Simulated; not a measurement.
Crystal: TiPd.

```
Pd Ti
1.0
     2.81471    0.00000    0.00000
     0.00000    2.81471    0.00000
     0.00000    0.00000    3.86576
Pd Ti
1 1
Direct
  0.50000 0.50000 0.50000
  0.00000 0.00000 0.00000
```

The cell comes from a database or a generator and needn't be the stable form of this composition.

```yaml
Program: an electronic-structure code
Task: relaxation of cell and atoms
Functional: PBEsol0
Potentials_or_basis: built-in PAW
Cutoff: "420 eV (not typed: the program's choice for these potentials)"
k_mesh: 5 × 5 × 4
Occupations: fermi-dirac, width 0.05 eV
Spin: no spin polarisation
```

At the start: volume 15.31 Å³/atom.

**Question.** How do energy, volume and symmetry change on relaxing?

**Answer.** It ends after 5 steps and the volume is 14.74 Å³/atom (-3.7 %); space group P4/mmm (No. 123, to 0.05 Å).

Step by step:
```
step  energy change (eV)  largest force (eV/Å)  volume (Å³)
   1              0.0000                0.0000        30.63
   2             -0.0034                0.0000        28.44
   3             -0.0292                0.0000        29.55
   4             -0.0294                0.0000        29.49
   5             -0.0283                0.0000        29.49
```

Final structure:
```
CELL_PARAMETERS angstrom
2.76294 0.00000 0.00000
0.00000 2.76294 0.00000
0.00000 0.00000 3.86249
ATOMIC_POSITIONS crystal
Pd 0.50000 0.50000 0.50000
Ti 0.00000 0.00000 0.00000
```

Caveat: the k mesh is coarse (spacing up to 0.45 Å⁻¹), so the values aren't converged, least of all with exact exchange; the plane-wave basis is chosen anew once the cell has moved, so the energies of steps on either side of that aren't comparable; the PAW data sets come from PBE, with cores solved anew for the run's functional, which leaves a small shift of forces and pressure.

The PBEsol0 cell relaxation behind this (2 atoms in its input) took 80 s (wall time) on one NVIDIA H100 GPU, with 2 threads of AMD EPYC 7R13 (Zen 3). The host was shared, so the time is rough. The program was a development build.
